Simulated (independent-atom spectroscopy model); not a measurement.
Simulated survey. Each area is atoms × Dirac-Hartree-Slater cross section × dipole angular factor (unpolarised light) × TPP-2M mean free path, with flat transmission and tabulated elemental binding energies, so there are no chemical shifts. The TPP-2M gap parameter is set to 0, which shortens the paths if the solid is an insulator. Listed are full shells bound by more than 14 eV, with kinetic energy above 150 eV and area above 1 % of the strongest (a doublet is listed only if both partners pass the cuts on binding and kinetic energy, and then whole if its stronger partner passes 1 %); Auger lines and the 2s levels of N, O and F are left out, and shallow levels are bands in real solids. Conditions: photon energy 1486.7 eV, 60° between source and analyser; density 3.265 g/cm³.

Question: Which composition gives this spectrum?

| binding energy (eV) | relative intensity |
| --- | --- |
| 15.3 | 9.1 |
| 16.3 | 4.8 |
| 18.0 | 12.4 |
| 30.5 | 5.6 |
| 50.9 | 13.6 |
| 55.7 | 7.0 |
| 87.1 | 6.5 |
| 112.0 | 50.9 |
| 113.0 | 35.0 |
| 200.0 | 87.8 |
| 202.0 | 44.9 |
| 239.1 | 78.5 |
| 248.7 | 40.3 |
| 270.0 | 100.0 |
| 326.7 | 33.8 |
| 335.2 | 83.9 |
| 340.5 | 57.8 |
| 532.3 | 61.4 |
| 559.9 | 30.1 |
| 671.6 | 20.9 |

In this model the signal per atom, relative to the largest, is 0.468 for the peak at 239.1, 0.199 for the peak at 270.0, 1.00 for the peak at 335.2.

A. Rb₂Pd₃Cl₈
B. RbPdCl₃
C. Rb₂PdCl₆
D. Rb₂PdCl₄

Answer: C. Assignments: 15.3 Rb 4p3/2, 16.3 Rb 4p1/2, 18.0 Cl 3s, 30.5 Rb 4s, 50.9 Pd 4p3/2, 55.7 Pd 4p1/2, 87.1 Pd 4s, 112.0 Rb 3d5/2, 113.0 Rb 3d3/2, 200.0 Cl 2p3/2, 202.0 Cl 2p1/2, 239.1 Rb 3p3/2, 248.7 Rb 3p1/2, 270.0 Cl 2s, 326.7 Rb 3s, 335.2 Pd 3d5/2, 340.5 Pd 3d3/2, 532.3 Pd 3p3/2, 559.9 Pd 3p1/2, 671.6 Pd 3s. Intensity over signal per atom gives Rb 78.5/0.468 ≈ 170, Cl 100.0/0.199 ≈ 500, Pd 83.9/1.00 ≈ 84, in the ratio 2 : 6 : 1.
